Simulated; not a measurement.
# AlAs (F-43m): a series of runs

The runs below take AlAs through band structure, phonons, with PBEsol.

All numbers are computed with an electronic-structure code; they aren't measurements. Logs are shortened: lines on timing, memory, paths and dates and some standing lists are left out, and cuts for length are marked.

**Measured values to compare with.**

A printed reference work, textbook reports, for a bulk crystal of AlAs: high-frequency dielectric constant 8.16.

The results are compared with them further down.

### Step 1. The crystal as given

It takes space group F-43m (No. 216, cubic). The conventional cell has a = 5.661 Å, b = 5.661 Å, c = 5.661 Å, α = 90.00°, β = 90.00°, γ = 90.00°. Around As (site symmetry -43m) lie 4 Al at 2.45 Å. Around Al (site symmetry -43m) lie 4 As at 2.45 Å.

### Step 2. Band structure, PBEsol

input.yaml

```yaml
crystal:
  lattice:
    - [0.0, 2.8304, 2.8304]
    - [2.8304, 0.0, 2.8304]
    - [2.8304, 2.8304, 0.0]
  atoms:
    - { symbol: As, position: [0.75, 0.75, 0.75] }
    - { symbol: Al, position: [0.0, 0.0, 0.0] }
hamiltonian:
  xc: pbesol
  pseudopotentials: { kind: paw }
kpoints:
  mp_grid: { grid: [8, 8, 8] }
  band_path:
    path:
      - [[0.0, 0.0, 0.0], [0.5, 0.0, 0.5], [0.5, 0.25, 0.75], [0.375, 0.375, 0.75], [0.0, 0.0, 0.0], [0.5, 0.5, 0.5], [0.625, 0.25, 0.625], [0.5, 0.25, 0.75], [0.5, 0.5, 0.5], [0.375, 0.375, 0.75]]
      - [[0.625, 0.25, 0.625], [0.5, 0.0, 0.5]]
    npoints: 14
scf:
  occupations: { method: fermi_dirac, width: 0.05 }
  n_extra_bands: 6
output:
  forces: true
  stress: true
  eigenvalues: true
  fatbands: false
```

Potentials or basis: built-in PAW.

Launch:

```console
$ dft run input.yaml --threads 2 --pin off --max-ram 5120MiB --backend cpu --events-out ev --progress --plain --runs-dir out
```

What it wrote:

```text
Warning: RAYON_NUM_THREADS=2 ignored (pool sized by the plan → 2); use --threads N
scf.n_extra_bands = 6 over 9 filled bands (N_el = 18.0): the run solves 15 bands
Engine: dft, x86_64-unknown-linux-gnu
Pseudopotentials: kind: paw
Pseudopotential: As, paw, valence charge 15, recommended cutoff 420 eV (normal), As.paw
Pseudopotential: Al, paw, valence charge 3, recommended cutoff 420 eV (normal), Al.paw
Functional definition: PBEsol
  exchange = pbesol_x
  correlation = pbesol_c
Crystal: 2 atoms, lattice volume = 45.350 Å³
Basis set: ecut = 420 eV, 893 PW (Γ), exchange–correlation on 54×54×54 points (8 copies of the dense FFT grid, shifted against one another)
Bands: 15, of which v1, the nominal top of the filled ones, is band 9 counted from 1 (8 counted from 0)
Symmetry: 24 space group operations
Space group: F-43m (ITA 216), of the structure as read, at distance tolerance 3.6e-5 Å
k-points: 29 of 512 (time reversal used)
Non-local potential: As, projectors of the file, l = 0: 2, l = 1: 2, l = 2: 3, l = 3: 1
Non-local potential: Al, projectors of the file, l = 0: 2, l = 1: 2, l = 2: 1
PAW form: soft (Blöchl's): semilocal exchange-correlation on the pseudo side does not see the compensation charge
PAW frozen core: As, regenerated for the run's functional, and the local potential with it (the file was generated under x = pbe(κ = 0.804, μ = 0.2195149727645171), c = pbe(β = 0.06672455060314922))
PAW frozen core: Al, regenerated for the run's functional, and the local potential with it (the file was generated under x = pbe(κ = 0.804, μ = 0.2195149727645171), c = pbe(β = 0.06672455060314922))
PAW one-centre angular grid: As, 590 points (default); XC on 64 Gauss nodes
PAW one-centre angular grid: Al, 110 points (default); XC on 64 Gauss nodes
Initial density: superposition of atomic densities (neutral atoms: chi_scale 0, normalization atom), corrected by the library's trained network
Initial wavefunctions: pseudopotential atomic-orbital guess
Functional: x = pbesol(κ = 0.804, μ = 0.12345679012345678), c = pbesol(β = 0.046)
SCF iter   1: F=—  HF=-5338.443269 eV  |F-HF|=—  |Δ(HF+E_count)|=         —  Δρ=2.71e-3  dr2=5.74e-3  ethr=1.77e-3  ⟨swp⟩=5.5  Hψ=2505  notcnv=0  defer=1
preconditioner: auto → none  [insulator: Δε(μ)=1.292 eV  Ē_g=11.374 eV  σ=0.050 eV  W_gap=1.00  n_scr=14 (ndim 8)  ℏωp=15.6 eV  f_vac=0.006  D(μ)=0.00/eV (n_scr^D=0)  ε∞_Penn≈2.9]
SCF iter   2: F=—  HF=-5338.441567 eV  |F-HF|=—  |Δ(HF+E_count)|=   1.70e-3  Δρ=1.08e-3  dr2=5.53e-4  ethr=3.19e-5  ⟨swp⟩=2.9  Hψ=886  notcnv=0  defer=36
SCF iter   3: F=—  HF=-5338.441568 eV  |F-HF|=—  |Δ(HF+E_count)|=   9.94e-7  Δρ=3.19e-4  dr2=4.13e-5  ethr=3.07e-6  ⟨swp⟩=1.3  Hψ=426  notcnv=0  defer=36
SCF iter   4: F=—  HF=-5338.441550 eV  |F-HF|=—  |Δ(HF+E_count)|=   1.76e-5  Δρ=7.28e-5  dr2=1.35e-6  ethr=2.29e-7  ⟨swp⟩=2.2  Hψ=502  notcnv=0  defer=36
SCF iter   5: F=—  HF=-5338.441551 eV  |F-HF|=—  |Δ(HF+E_count)|=   6.32e-7  Δρ=1.10e-5  dr2=4.88e-8  ethr=7.49e-9  ⟨swp⟩=2.0  Hψ=653  notcnv=0  defer=36
SCF iter   6: F=-5338.441551 eV  HF=-5338.441551 eV  |F-HF|=1.58e-8  |Δ(HF+E_count)|=   1.23e-7  Δρ=3.53e-6  dr2=5.49e-9  ethr=2.71e-10  ⟨swp⟩=7.4  Hψ=1729  notcnv=0
SCF 1 converged in 6 iterations: F = -5338.441551 eV  dr2 = 5.49e-9
NSCF: frozen V_eff on 142 k-points
SCF converged after 6 iterations
Free energy (F): -5338.441551 eV
Harris-Foulkes:  -5338.441551 eV  (|F-HF|=1.58e-8)
Internal energy: -5338.441551 eV  (E = F + TS)
E sigma→0 (E₀):  -5338.441551 eV
Entropy (-TS):   -0.000000 eV (-0.000 meV/atom)
Fermi energy:    6.946095 eV
--- Per-component energies (eV) ---
  E_band       = -268.506123
  E_kinetic    = 126.748387
  E_local      = -2115.991142  (includes V_loc(G=0)·N_el)
  E_nonlocal   = -657.624908
  E_hartree    = 1130.066294
  E_xc         = -118.031722
  E_vxc        = -108.399718  (∫ρ·V_xc dr)
  E_paw        = -2248.257975  (= ΣΔE_a)
  E_vpaw       = 226.624474  (= ΣTr[D̂ρ^β])
  E_aug_tail   = 0.000005  (compensation charges beyond the density's cutoff)
  E_ewald      = -1456.336059
  E_core_change = 0.985568  (= ΣΔE_core)
  E_smearing   = -0.000000  (= −TS)
  E_closure    = -0.000000  (closes the sum)
  Σ components = -5338.441551   (vs F -5338.441551, Δ=0.00e0)
--- Forces (eV/Å), atoms counted from 1 ---
  atom   1  As     0.00000000    -0.00000000     0.00000000
  atom   2  Al    -0.00000000     0.00000000     0.00000000
  max |Σ_I F_I| component: 1.71e-16 eV/Å
--- Stress (GPa, compression-positive) ---
        0.538926      -0.000000      -0.000000
       -0.000000       0.538926       0.000000
       -0.000000       0.000000       0.538926
  P = ⅓ Tr σ = 0.5389 GPa (5.389 kbar)
--- Band table (eV; the first three rows and the last of 29) ---
  k-point 0: bands = ["-28.1308", "-28.1308", "-28.1308", "-28.1198", "-28.1198", "-5.6147", "6.2730", "6.2730", "6.2730", "8.2352", "10.5471", "10.5471", "10.5471", "15.0002", "15.2834"]
  k-point 1: bands = ["-28.1307", "-28.1306", "-28.1306", "-28.1198", "-28.1198", "-5.4616", "4.8298", "6.1121", "6.1121", "9.0026", "10.8288", "10.8288", "10.9301", "14.6521", "14.6521"]
  k-point 2: bands = ["-28.1306", "-28.1303", "-28.1303", "-28.1198", "-28.1198", "-5.0369", "2.8684", "5.7951", "5.7951", "8.8303", "11.1628", "11.1628", "12.6488", "14.5420", "14.5420"]
  k-point 28: bands = ["-28.1305", "-28.1300", "-28.1289", "-28.1200", "-28.1193", "-3.6140", "1.1941", "3.0667", "3.4244", "10.5090", "11.8964", "11.9245", "12.2572", "16.8056", "18.6292"]
```

It took 1.3 s on 2 threads of INTEL XEON PLATINUM 8581C at 2.30GHz (Emerald Rapids), shared host; peak memory 0.37 GiB.

Results:

| Quantity | Value |
| --- | --- |
| Free energy | -5338.4416 eV |
| Pressure | 0.5 GPa |
| Band gap on the k mesh | 1.33 eV, indirect (least direct gap 1.96 eV) |
| Band gap along the path | 1.33 eV, indirect (least direct gap 1.96 eV) |

Levels at the corners of the path, in eV from the valence-band top:
| point | band 7 | band 8 | band 9 | band 10 | band 11 | band 12 |
| --- | --- | --- | --- | --- | --- | --- |
| Γ | 0.00 | 0.00 | 0.00 | 1.96 | 4.27 | 4.27 |
| X | -5.43 | -2.18 | -2.18 | 1.33 | 2.23 | 10.27 |
| W | -5.08 | -3.21 | -2.85 | 4.24 | 5.62 | 5.65 |
| K | -5.17 | -3.44 | -1.81 | 2.15 | 4.91 | 8.14 |
| Γ | 0.00 | 0.00 | 0.00 | 1.96 | 4.27 | 4.27 |
| L | -5.59 | -0.82 | -0.82 | 2.08 | 4.64 | 4.64 |
| U | -5.17 | -3.44 | -1.81 | 2.15 | 4.91 | 8.14 |
| W | -5.08 | -3.21 | -2.85 | 4.24 | 5.62 | 5.65 |
| L | -5.59 | -0.82 | -0.82 | 2.08 | 4.64 | 4.64 |
| K | -5.17 | -3.44 | -1.81 | 2.15 | 4.91 | 8.14 |
| U | -5.17 | -3.44 | -1.81 | 2.15 | 4.91 | 8.14 |
| X | -5.43 | -2.18 | -2.18 | 1.33 | 2.23 | 10.27 |

Caveat: the PAW data sets come from PBE, with cores solved anew for the run's functional, which leaves a small shift of forces and pressure.

### Step 3. Phonons, PBEsol

input.yaml: that of step 2 with these lines changed.

```diff
@@ -13,3 +13,11 @@
   mp_grid: { grid: [8, 8, 8] }
-  band_path:
+scf:
+  occupations: { method: fixed }
+phonons:
+  method: dfpt
+  dielectric: true
+  rigid_motions: translations
+  qmesh: [2, 2, 2]
+  temperatures: { t_max: 1000, t_step: 100 }
+  qpath:
     path:
@@ -17,10 +25,2 @@
       - [[0.625, 0.25, 0.625], [0.5, 0.0, 0.5]]
-    npoints: 14
-scf:
-  occupations: { method: fermi_dirac, width: 0.05 }
-  n_extra_bands: 6
-output:
-  forces: true
-  stress: true
-  eigenvalues: true
-  fatbands: false
+    npoints: 8
```

Potentials or basis: built-in PAW.

Launch:

```console
$ dft run input.yaml --threads 2 --pin off --max-ram 5120MiB --backend cpu --events-out ev --progress --plain --runs-dir out
```

What it wrote:

```text
Warning: phonons: the dynamical matrix that this run interpolates holds no multipole term above the dipole-dipole one, and a site of this crystal is no centre of inversion, so its interpolated transverse optical and acoustic branches and sound speeds can stay off near Gamma, and the density of states and the thermodynamics with them. What a run solves at a wave vector of phonons.qpoints, Gamma apart, where the deck admits one, is free of this, and under fd what a larger phonons.supercell samples
Warning: RAYON_NUM_THREADS=2 ignored (pool sized by the plan → 2); use --threads N
[... 7 set-up lines as earlier in the session ...]
Crystal: 2 atoms, lattice volume = 45.350 Å³
Basis set: ecut = 420 eV, 893 PW (Γ), exchange–correlation on 54×54×54 points (8 copies of the dense FFT grid, shifted against one another)
Bands: 13, of which v1, the nominal top of the filled ones, is band 9 counted from 1 (8 counted from 0)
[... 1 set-up line as earlier in the session ...]
k-points: 95 of 512 (irreducible under 4 space group operations, time reversal used)
[... 10 set-up lines as earlier in the session ...]
SCF iter   1: F=—  HF=-5338.443357 eV  |F-HF|=—  |Δ(HF+E_count)|=         —  Δρ=2.71e-3  dr2=5.86e-3  ethr=1.77e-3  ⟨swp⟩=4.9  Hψ=6397  notcnv=0  defer=174
preconditioner: auto → none  [insulator: Δε(μ)=1.292 eV  Ē_g=9.858 eV  n_scr=14 (ndim 8)  ℏωp=15.6 eV  f_vac=0.006  ε∞_Penn≈3.5]
SCF iter   2: F=—  HF=-5338.441544 eV  |F-HF|=—  |Δ(HF+E_count)|=   1.81e-3  Δρ=1.11e-3  dr2=5.56e-4  ethr=3.26e-5  ⟨swp⟩=2.7  Hψ=2570  notcnv=0  defer=180
SCF iter   3: F=—  HF=-5338.441542 eV  |F-HF|=—  |Δ(HF+E_count)|=   2.18e-6  Δρ=3.51e-4  dr2=5.29e-5  ethr=3.09e-6  ⟨swp⟩=3.0  Hψ=1771  notcnv=0  defer=180
SCF iter   4: F=—  HF=-5338.441550 eV  |F-HF|=—  |Δ(HF+E_count)|=   8.41e-6  Δρ=8.07e-5  dr2=1.63e-6  ethr=2.94e-7  ⟨swp⟩=2.6  Hψ=1906  notcnv=0
SCF iter   5: F=—  HF=-5338.441551 eV  |F-HF|=—  |Δ(HF+E_count)|=   5.49e-7  Δρ=1.04e-5  dr2=2.74e-8  ethr=9.04e-9  ⟨swp⟩=2.0  Hψ=2049  notcnv=0
SCF iter   6: F=—  HF=-5338.441551 eV  |F-HF|=—  |Δ(HF+E_count)|=   9.21e-8  Δρ=3.14e-6  dr2=2.94e-9  ethr=1.52e-10  ⟨swp⟩=2.0  Hψ=2090  notcnv=0
SCF iter   7: F=—  HF=-5338.441551 eV  |F-HF|=—  |Δ(HF+E_count)|=   1.39e-9  Δρ=7.10e-7  dr2=2.21e-10  ethr=1.63e-11  ⟨swp⟩=2.0  Hψ=2090  notcnv=0
SCF iter   8: F=-5338.441551 eV  HF=-5338.441551 eV  |F-HF|=6.64e-11  |Δ(HF+E_count)|=  3.39e-10  Δρ=2.20e-7  dr2=1.49e-11  ethr=1.00e-12  ⟨swp⟩=7.3  Hψ=7040  notcnv=0
SCF 1 converged in 8 iterations: F = -5338.441551 eV  dr2 = 1.49e-11
DFPT response loops at Γ: preconditioner auto → none (the input reference at scf.mixing.eps_inf says where Resta's filter doesn't serve); β = 0.50; Broyden in place of MSR1
── the response to a field inside a basis, on 10×10×10 k-points: an SCF that follows is theirs, and a resumed run solves both again ──
Bands: 10, of which v1, the nominal top of the filled ones, is band 9 counted from 1 (8 counted from 0)
k-points: 110
Initial density: handed on by an earlier stage of this run
Initial wavefunctions: pseudopotential atomic-orbital guess (no wavefunctions were taken with the density)
Eigensolver: Dense (110 Hₖ)
SCF iter   1: F=—  HF=-5338.441349 eV  |F-HF|=—  |Δ(HF+E_count)|=         —  Δρ=9.47e-5  dr2=4.00e-6  ethr=1.00e-1
preconditioner: auto → none  [insulator: Δε(μ)=1.459 eV  Ē_g=7.655 eV  n_scr=14 (ndim 8)  ℏωp=15.6 eV  f_vac=0.001  ε∞_Penn≈5.2]
SCF iter   2: F=—  HF=-5338.441348 eV  |F-HF|=—  |Δ(HF+E_count)|=   9.76e-7  Δρ=4.62e-5  dr2=6.00e-7  ethr=2.22e-8
SCF iter   3: F=-5338.441348 eV  HF=-5338.441348 eV  |F-HF|=1.86e-8  |Δ(HF+E_count)|=   1.20e-7  Δρ=1.76e-5  dr2=9.48e-8  ethr=3.33e-9
SCF 1 converged in 3 iterations: F = -5338.441348 eV  dr2 = 9.48e-8
[... 27 lines left out ...]
  E_closure    = -0.000000  (closes the sum)
  Σ components = -5338.441551   (vs F -5338.441551, Δ=0.00e0)
--- Band table (eV; the first three rows and the last of 95) ---
  k-point 0: bands = ["-28.1312", "-28.1312", "-28.1312", "-28.1203", "-28.1203", "-5.6147", "6.2729", "6.2729", "6.2729", "8.2351", "10.5471", "10.5471", "10.5471"]
  k-point 1: bands = ["-28.1312", "-28.1311", "-28.1311", "-28.1203", "-28.1203", "-5.4617", "4.8298", "6.1121", "6.1121", "9.0026", "10.8288", "10.8288", "10.9301"]
  k-point 2: bands = ["-28.1310", "-28.1307", "-28.1307", "-28.1202", "-28.1202", "-5.0369", "2.8684", "5.7950", "5.7950", "8.8302", "11.1628", "11.1628", "12.6488"]
  k-point 94: bands = ["-28.1309", "-28.1304", "-28.1293", "-28.1205", "-28.1197", "-3.6140", "1.1941", "3.0667", "3.4244", "10.5089", "11.8963", "11.9245", "12.2571"]
--- Phonons (Γ-DFPT): 2 representative perturbations + reference, on 95 of 512 k-points (Σ response iterations 6) ---
  k mesh reduced under 4 symmetry operations, with k and −k counted as one. Each operation leaves every solved perturbation unchanged. A smaller set is not considered because the run solves the response to a homogeneous field
  ASR residual: 2.216e-4 → 0.000e0 eV/Å²; symmetrization residual: 2.113e-6 eV/Å²
  ASR residual per site (eV/Å²): 2.22e-4 3.63e-5
  Γ frequencies (cm⁻¹): 0.00 0.00 0.00 356.03 356.03 356.03
  ε∞ (high-frequency dielectric tensor):
        9.473553     0.000000     0.000000
        0.000000     9.473553     0.000000
        0.000000     0.000000     9.473553
  ε⁰ (static dielectric tensor: ions relaxed, cell fixed):
       11.469484     0.000000     0.000000
        0.000000    11.469484     0.000000
        0.000000     0.000000    11.469484
  ε⁰ − ε∞ (ionic part):
        1.995931     0.000000    -0.000000
        0.000000     1.995931     0.000000
       -0.000000     0.000000     1.995931
  softest optical mode at Γ: 356.03 cm⁻¹; the repairs (sum rule, projections) moved no ω² at Γ by more than (0.97 cm⁻¹)²
  Born effective charges Z* (e; rows j = field, columns β = displacement):
    site 0:
        -2.15072   -0.00000    0.00000
        -0.00000   -2.15072   -0.00000
        -0.00000   -0.00000   -2.15072
    site 1:
         2.15072    0.00000   -0.00000
         0.00000    2.15072    0.00000
         0.00000    0.00000    2.15072
  Z* charge neutrality: 3.332e-6 e pre-enforcement
  solved inside a basis spanned on kpoints, on 10×10×10 k-points transformed towards the longest dipole: ε∞ is read to err by 2.7e-2, Z* by 1.6e-2 e (field_mesh: kpoints solves on kpoints); Z* is corrected for what the basis lacks
  optical modes at Γ without the LO–TO term, one row a degenerate level:
      ω (cm⁻¹)  modes    IR ((D/Å)²/amu)
        356.03      3            16.1385
  optical modes at Γ + LO–TO along q̂ = [1.0000, 0.0000, 0.0000]:
      ω (cm⁻¹)  modes    IR ((D/Å)²/amu)
        356.03      2            10.7590
        391.75      1             5.3795
  optical modes at Γ + LO–TO along q̂ = [0.0000, 1.0000, 0.0000]:
      ω (cm⁻¹)  modes    IR ((D/Å)²/amu)
        356.03      2            10.7590
        391.75      1             5.3795
  optical modes at Γ + LO–TO along q̂ = [0.0000, 0.0000, 1.0000]:
      ω (cm⁻¹)  modes    IR ((D/Å)²/amu)
        356.03      2            10.7590
        391.75      1             5.3795
--- Phonons (arbitrary-q DFPT): 3 irreducible q on the 2×2×2 mesh ---
  q = [0.0000, 0.0000, 0.0000] (star 1, of the zone-centre solve; hermiticity 4.57e-7, symmetrization 2.19e-13): -0.00 -0.00 -0.00 356.03 356.03 356.03
  q = [0.0000, 0.0000, -0.5000] (star 4, 2 solved perturbations on 150 of 512 k-point pairs; hermiticity 5.06e-7, symmetrization 8.43e-13): 68.63 68.63 207.46 345.89 345.89 364.69
  q = [0.0000, -0.5000, -0.5000] (star 3, 4 solved perturbations in 308 linear systems a pass and spin channel, the states on 95 of 512 k-point pairs; hermiticity 4.80e-7, symmetrization 6.83e-13): 91.32 91.32 211.59 329.92 329.92 385.63
  sum rule: each row above includes the acoustic sum rule's correction from the zone centre's row sums; it moved no ω² by more than (0.90 cm⁻¹)²
  mesh force constants: q→R imaginary residual 4.84e-17; ASR residual 2.216e-4 → 0.000e0 eV/Å²; symmetrization residual 3.109e-15 eV/Å²
  interpolated dispersion: 83 rows × 6 modes
  density of states and harmonic sums: on the 20×20×20 q-mesh, interpolated from the force constants of a 2×2×2 supercell (with the dipole–dipole term)
  largest difference from the sums on the solved wave vectors: F 6.05e-2 eV, S 9.28e-5 and C_V 3.22e-5 eV/K
  zero-point energy: 0.087645 eV/cell   skipped modes (ω ≤ 0): 3   left out of the sums: 6.25e-5 of the cell's modes: C_V's classical limit lies that fraction below 3 k_B per atom; for a crystal, a wire or a layer, F and S can be off by more, and a phonons.interpolated_qmesh denser along its periods is the remedy for the sampling
```

Wall time 21 s (2 threads of INTEL XEON PLATINUM 8581C at 2.30GHz (Emerald Rapids), shared host); peak memory 0.69 GiB.

What came out:

| Property | Result |
| --- | --- |
| Free energy | -5338.4416 eV |
| Band gap on the k mesh | 1.33 eV, indirect (least direct gap 1.96 eV) |
| Electronic dielectric tensor (diagonal) | 9.47 |
| Born charges (mean of the diagonal) | As -2.15; Al +2.15 e |
| Highest phonon frequency, LO-TO splitting left out | 386 cm⁻¹ |
| Static dielectric tensor (diagonal) | 11.47 |

Phonon frequencies in cm⁻¹ (negative: imaginary):
```
                q point            frequencies
  (0.000, 0.000, 0.000)      0 0 0 356 356 356
 (0.000, 0.000, -0.500)  69 69 207 346 346 365
(0.000, -0.500, -0.500)  91 91 212 330 330 386
```

Electronic dielectric tensor:
```
9.47 0.00 0.00
0.00 9.47 0.00
0.00 0.00 9.47
```

Born effective charge tensors (e):
atom 1, As
```
-2.15  0.00  0.00
 0.00 -2.15  0.00
 0.00  0.00 -2.15
```
atom 2, Al
```
2.15 0.00 0.00
0.00 2.15 0.00
0.00 0.00 2.15
```

Static dielectric tensor, electrons and zone-centre modes:
```
11.47  0.00  0.00
 0.00 11.47  0.00
 0.00  0.00 11.47
```

Caveat: the q mesh is small, so phonon branches between its points and thermal values are rough; the PAW data sets come from PBE, with cores solved anew for the run's functional, which leaves a small shift of forces and pressure.

### Step 4. Against experiment

Step 3. A measured high-frequency dielectric constant of AlAs is 8.16 (a printed reference work, textbook); the calculated 9.47 misses it by +16.1 %.
